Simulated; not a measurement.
**NaVCdO₄ — 17O NMR of the central transition**

Cell: a Materials Project structure (computed, not necessarily an observed phase), taken as it stands.

```cif
data_NaVCdO4
_symmetry_space_group_name_H-M 'Cmcm'
_symmetry_Int_Tables_number 63
_cell_length_a 6.2166
_cell_length_b 9.5151
_cell_length_c 6.8748
_cell_angle_alpha 90.000
_cell_angle_beta 90.000
_cell_angle_gamma 90.000
loop_
_atom_site_label
_atom_site_type_symbol
_atom_site_symmetry_multiplicity
_atom_site_Wyckoff_symbol
_atom_site_fract_x
_atom_site_fract_y
_atom_site_fract_z
Na Na 4 b 0.5000 0.0000 0.5000
V V 4 c 0.5000 0.6398 0.2500
Cd Cd 4 c 0.5000 0.3246 0.2500
O7 O 8 g 0.7760 0.9707 0.7500
O9 O 8 f 0.5000 0.2513 0.9557
```

One atom of each set is listed; the run and its k-mesh use a cell of 14 atoms with edges of 5.68, 5.68, 6.87 Å.

Method: Kohn–Sham DFT, r2SCAN, plane waves and PAW, scalar-relativistic, 500 eV cutoff, Γ-centred 4×4×3 k-points, Fermi–Dirac smearing 0.02 eV.

17O has I = 5/2 and Q = -25.58 mb (Pyykkö 2018); at 16.4 T its Larmor frequency is ν₀ = 94.7 MHz. Only the quadrupole interaction is simulated: positions count from each site's isotropic chemical shift, and J coupling is left out, as are shift anisotropy and dipolar coupling, which fast spinning averages.

Problem. Simulate the second-order pattern (fast magic-angle spinning, Gaussian broadening 0.02 kHz) of site O7 (1 V at 1.75 Å; also 1 Cd at 2.39 Å, 2 Na at 2.44 Å).

Solution. The calculation gives C_Q = 1.58 MHz and η = 0.31, so ν_Q = 0.237 MHz and the centre of gravity lies at -1.72 ppm (-0.163 kHz).

(offset (kHz), height): (-0.4188, 0), (-0.4054, 2), (-0.3921, 7), (-0.3787, 8), (-0.3653, 9), (-0.3519, 9), (-0.3386, 9), (-0.3252, 9), (-0.3118, 10), (-0.2984, 14), (-0.2850, 28), (-0.2717, 41), (-0.2583, 48), (-0.2449, 61), (-0.2315, 86), (-0.2181, 90), (-0.2048, 74), (-0.1914, 66), (-0.1780, 63), (-0.1646, 62), (-0.1513, 63), (-0.1379, 66), (-0.1245, 72), (-0.1111, 85), (-0.0977, 100), (-0.0844, 88), (-0.0710, 71), (-0.0576, 62), (-0.0442, 55), (-0.0308, 36), (-0.0175, 8), (-0.0041, 0)

At this cell the r2SCAN pressure is -7 GPa, so with r2SCAN the cell would shrink if it were relaxed. The entry's cell may itself be off. The largest force is 1.1 eV/Å, so the atoms aren't at the calculated equilibrium and relaxing them would move these values. Without spin–orbit coupling (the program notes it for Cd) the gradients can shift by some per cent, and by up to a factor of two, as the program warns.

Hardware: 1 thread of AMD EPYC 7R13 Processor (Zen 3) (x86_64; 16 cores open to the job, memory cap 2.5 GiB, no GPU), a shared host with a load of 0.3 a core. Wall time 32 s, CPU time 31 s, peak memory 1.2 GiB.
